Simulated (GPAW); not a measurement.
Wanted: an ASE script for a GPAW 26.7.0 run.

| Item | Value |
| --- | --- |
| Task | equation of state |
| Functional | LDA |
| Potentials or basis | the program's PAW data sets (release 1.2.1) made for this functional |
| Cutoff | 600 eV |
| Basis | pw |
| k mesh | 4 × 4 × 4 |
| Occupations | fermi-dirac, width 0.05 eV |
| Spin | no spin polarisation |
| Maxiter | 150 |
| Eos scales | [0.94, 0.96, 0.98, 1.0, 1.02, 1.04, 1.06] |

Ti3Sb:

```xyz
8
Lattice="5.2183 0.0000 0.0000 0.0000 5.2183 0.0000 0.0000 0.0000 5.2183" Properties=species:S:1:pos:R:3 pbc="T T T"
Sb    2.6092    2.6092    2.6092
Sb    0.0000    0.0000    0.0000
Ti    2.6092    1.3046    0.0000
Ti    2.6092    3.9137    0.0000
Ti    3.9137    0.0000    2.6092
Ti    1.3046    0.0000    2.6092
Ti    0.0000    2.6092    3.9137
Ti    0.0000    2.6092    1.3046
```

These files were run (other wordings do the same):

run.py

```python
from ase import Atoms
from ase.eos import EquationOfState
from ase.io import Trajectory
from ase.units import GPa
from gpaw import GPAW, PW

atoms = Atoms(['Sb', 'Sb', 'Ti', 'Ti', 'Ti', 'Ti', 'Ti', 'Ti'],
              cell=[[5.2183, 0.0, 0.0],
                    [0.0, 5.2183, 0.0],
                    [0.0, 0.0, 5.2183]],
              scaled_positions=[[0.5, 0.5, 0.5],
                                [0.0, 0.0, 0.0],
                                [0.5, 0.25, 0.0],
                                [0.5, 0.75, 0.0],
                                [0.75, 0.0, 0.5],
                                [0.25, 0.0, 0.5],
                                [0.0, 0.5, 0.75],
                                [0.0, 0.5, 0.25]],
              pbc=True)

traj = Trajectory('eos.traj', 'w')
volumes, energies = [], []
for x in [0.94, 0.96, 0.98, 1.0, 1.02, 1.04, 1.06]:
    a = atoms.copy()
    a.set_cell(atoms.cell * x**(1 / 3), scale_atoms=True)
    calc = GPAW(mode=PW(600),
                xc='LDA',
                kpts={'size': (4, 4, 4), 'gamma': True},
                occupations={'name': 'fermi-dirac', 'width': 0.05},
                nbands=85,
                convergence={'density': 1e-05, 'energy': 1e-05},
                maxiter=150,
                txt=f'eos-{x:.2f}.txt')
    a.calc = calc
    energies.append(a.get_potential_energy(force_consistent=True))
    volumes.append(a.get_volume())
    p = -a.get_stress()[:3].mean() / GPa
    calc.write(f'eos-{x:.2f}.gpw')
    traj.write(a)
    print(f'{x:.2f} {volumes[-1]:10.4f} A^3 {energies[-1]:14.6f} eV {p:9.3f} GPa', flush=True)

v0, e0, B = EquationOfState(volumes, energies, eos='birchmurnaghan').fit()
print(f'V0 = {v0:.4f} A^3, E0 = {e0:.6f} eV, B0 = {B / GPa:.2f} GPa')
```

Potentials or basis: the program's PAW data sets (release 1.2.1) made for this functional, pw.

Command:

```console
$ OMP_NUM_THREADS=1 python run.py
```

It gave:

```yaml
Equilibrium_volume: "16.60 Å³/atom (rough: see the caveat)"
Bulk_modulus: 139 GPa (rough)
```

Caveat: the minimum lies near or beyond the end of the volumes run.

It took 10 min on 1 thread of Arm Neoverse V2 (shared host), peak memory 0.59 GiB.
